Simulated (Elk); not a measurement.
**Polar Kerr spectrum of FeNi (Cmmm)**

```xyz
2
Lattice="1.4370 -1.9813 0.0000 1.4370 1.9813 0.0000 0.0000 0.0000 3.9493" Properties=species:S:1:pos:R:3 pbc="T T T"
Fe    0.0000    0.0000    0.0000
Ni    1.4370    0.0000    1.9746
```

The source of the geometry is a structure from the Materials Project; atoms and cell stay fixed.

Settings: LDA, 14×14×9 k mesh, Fermi–Dirac smearing of 0.1 eV. Elk is version 11.2.3 with local patches, all-electron APW+lo. Site moments are integrated in spheres about the atoms. Seed fields start moments on Fe1↑, Ni2↑.

Spin–orbit coupling is on, with moments along z. The ground state is converged again, to looser thresholds, on a 22×22×13 mesh, where the moments are read and the optical conductivity of independent particles is summed with a Lorentzian width of 0.4 eV and a Drude term of the same width. θ + iε = −σxy/(σxx √(1 + 4πiσxx/ω)) for light along z, polarised along x, and the spin magnetisation along +z, which has the majority spins' angular momentum along −z.

Site moments (μB): Fe1 2.53, Ni2 0.67. Cell moment 3.17 μB. Orbital moments in the spheres (μB, signed like the spin moments): Fe1 +0.053, Ni2 +0.039.

Question: Where is the Kerr rotation largest under 7 eV, and what does the spectrum look like?

Answer: -0.29° at 2.3 eV.
```json
{"ħω (eV)": "0.50", "rotation θ (°)": "-0.027", "ellipticity ε (°)": "+0.076", "Re σxx (10¹⁵ s⁻¹)": "8.43", "ω Im σxy (10³⁰ s⁻²)": "+0.047"}
{"ħω (eV)": "0.80", "rotation θ (°)": "-0.069", "ellipticity ε (°)": "+0.125", "Re σxx (10¹⁵ s⁻¹)": "6.72", "ω Im σxy (10³⁰ s⁻²)": "+0.109"}
{"ħω (eV)": "1.10", "rotation θ (°)": "-0.134", "ellipticity ε (°)": "+0.139", "Re σxx (10¹⁵ s⁻¹)": "6.07", "ω Im σxy (10³⁰ s⁻²)": "+0.196"}
{"ħω (eV)": "1.40", "rotation θ (°)": "-0.187", "ellipticity ε (°)": "+0.128", "Re σxx (10¹⁵ s⁻¹)": "5.63", "ω Im σxy (10³⁰ s⁻²)": "+0.272"}
{"ħω (eV)": "1.70", "rotation θ (°)": "-0.237", "ellipticity ε (°)": "+0.104", "Re σxx (10¹⁵ s⁻¹)": "5.29", "ω Im σxy (10³⁰ s⁻²)": "+0.339"}
{"ħω (eV)": "2.00", "rotation θ (°)": "-0.276", "ellipticity ε (°)": "+0.057", "Re σxx (10¹⁵ s⁻¹)": "5.10", "ω Im σxy (10³⁰ s⁻²)": "+0.399"}
{"ħω (eV)": "2.29", "rotation θ (°)": "-0.286", "ellipticity ε (°)": "+0.001", "Re σxx (10¹⁵ s⁻¹)": "5.06", "ω Im σxy (10³⁰ s⁻²)": "+0.435"}
{"ħω (eV)": "2.59", "rotation θ (°)": "-0.275", "ellipticity ε (°)": "-0.044", "Re σxx (10¹⁵ s⁻¹)": "5.10", "ω Im σxy (10³⁰ s⁻²)": "+0.458"}
{"ħω (eV)": "2.89", "rotation θ (°)": "-0.255", "ellipticity ε (°)": "-0.075", "Re σxx (10¹⁵ s⁻¹)": "5.07", "ω Im σxy (10³⁰ s⁻²)": "+0.456"}
{"ħω (eV)": "3.19", "rotation θ (°)": "-0.234", "ellipticity ε (°)": "-0.089", "Re σxx (10¹⁵ s⁻¹)": "4.89", "ω Im σxy (10³⁰ s⁻²)": "+0.426"}
{"ħω (eV)": "3.49", "rotation θ (°)": "-0.222", "ellipticity ε (°)": "-0.097", "Re σxx (10¹⁵ s⁻¹)": "4.61", "ω Im σxy (10³⁰ s⁻²)": "+0.393"}
{"ħω (eV)": "3.79", "rotation θ (°)": "-0.220", "ellipticity ε (°)": "-0.103", "Re σxx (10¹⁵ s⁻¹)": "4.25", "ω Im σxy (10³⁰ s⁻²)": "+0.360"}
{"ħω (eV)": "4.09", "rotation θ (°)": "-0.220", "ellipticity ε (°)": "-0.120", "Re σxx (10¹⁵ s⁻¹)": "3.86", "ω Im σxy (10³⁰ s⁻²)": "+0.320"}
{"ħω (eV)": "4.39", "rotation θ (°)": "-0.216", "ellipticity ε (°)": "-0.134", "Re σxx (10¹⁵ s⁻¹)": "3.56", "ω Im σxy (10³⁰ s⁻²)": "+0.282"}
{"ħω (eV)": "4.69", "rotation θ (°)": "-0.222", "ellipticity ε (°)": "-0.154", "Re σxx (10¹⁵ s⁻¹)": "3.38", "ω Im σxy (10³⁰ s⁻²)": "+0.277"}
{"ħω (eV)": "4.99", "rotation θ (°)": "-0.224", "ellipticity ε (°)": "-0.193", "Re σxx (10¹⁵ s⁻¹)": "3.37", "ω Im σxy (10³⁰ s⁻²)": "+0.286"}
{"ħω (eV)": "5.29", "rotation θ (°)": "-0.206", "ellipticity ε (°)": "-0.250", "Re σxx (10¹⁵ s⁻¹)": "3.39", "ω Im σxy (10³⁰ s⁻²)": "+0.274"}
{"ħω (eV)": "5.59", "rotation θ (°)": "-0.146", "ellipticity ε (°)": "-0.313", "Re σxx (10¹⁵ s⁻¹)": "3.36", "ω Im σxy (10³⁰ s⁻²)": "+0.199"}
{"ħω (eV)": "5.89", "rotation θ (°)": "-0.027", "ellipticity ε (°)": "-0.329", "Re σxx (10¹⁵ s⁻¹)": "3.42", "ω Im σxy (10³⁰ s⁻²)": "+0.055"}
{"ħω (eV)": "6.19", "rotation θ (°)": "+0.061", "ellipticity ε (°)": "-0.251", "Re σxx (10¹⁵ s⁻¹)": "3.54", "ω Im σxy (10³⁰ s⁻²)": "-0.089"}
{"ħω (eV)": "6.49", "rotation θ (°)": "+0.077", "ellipticity ε (°)": "-0.171", "Re σxx (10¹⁵ s⁻¹)": "3.37", "ω Im σxy (10³⁰ s⁻²)": "-0.143"}
{"ħω (eV)": "6.78", "rotation θ (°)": "+0.065", "ellipticity ε (°)": "-0.115", "Re σxx (10¹⁵ s⁻¹)": "3.07", "ω Im σxy (10³⁰ s⁻²)": "-0.120"}
```

Elk makes no search for lower states. An unnamed-code run of the same cell ends with similar spin moments, but no second code checked the orbital moments or the optical spectrum, which moves with the basis, the empty states and the mesh. None of this fixes the real material's magnetic order: only patterns that fit the cell were computed, at zero temperature, with a functional that can overstate moments.

The Elk run behind this (2 atoms in its input) took 30 min of wall time on 2 threads of Arm Neoverse V1. Command: `OMP_NUM_THREADS=2 elk`. The host was shared with other jobs.
